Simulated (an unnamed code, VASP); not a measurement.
## One calculation of HgS, two programs

```
CELL_PARAMETERS angstrom
0.00000 2.79076 2.79076
2.79076 0.00000 2.79076
2.79076 2.79076 0.00000
ATOMIC_POSITIONS crystal
Hg 0.00273 0.00756 0.98642
S 0.50000 0.50000 0.50000
```

Change from the starting cell: one atom moved.

Alike in both runs: task single point; functional PBE; k mesh 12 × 12 × 12; occupations gaussian, width 0.1 eV; no spin polarisation.

```csv
,VASP,unnamed code
version,VASP 6.6.1,unnamed code
potentials or method,"VASP PAW PBE potentials, release 64 (Hg, S)","scalar-relativistic, plane waves, PAW"
plane-wave cutoff (eV),520,420
valence electrons in the cell,18,26
```

VASP gave:

```
gap on the k mesh at the Fermi level (eV) : none
pressure (GPa)                            : -0.2
rms of the force components (eV/Å)        : 0.038
```

**Question.** Estimate the unnamed code's values.

**Answer.** gap on the k mesh at the Fermi level (eV): none; pressure (GPa): -0.5; rms of the force components (eV/Å): 0.036.

Atom by atom the forces differ by 0.002 eV/Å (rms over components). A gap of «none» marks a metal or a gap that the smearing closes. The two sets of potentials don't hold the same shells in valence.

Spin-orbit coupling is left out, which matters for the levels of Hg.

Cost of the runs:

|  | VASP | unnamed code |
| --- | --- | --- |
| wall time | not given | 90 s |
| run on | 1 core | 1 thread |
| processor | Intel Xeon 6975P-C (Granite Rapids) | not recorded |
| launch command | `mpirun -np 1 vasp_std > vasp.out` | `dft run input.yaml --threads 1 --pin off --max-ram 1331MiB --backend cpu --events-out ev --progress --plain --runs-dir out` |

Each run was timed once on a shared host, so it is rough. A run may also have computed things that aren't shown. The unnamed code was a development build.
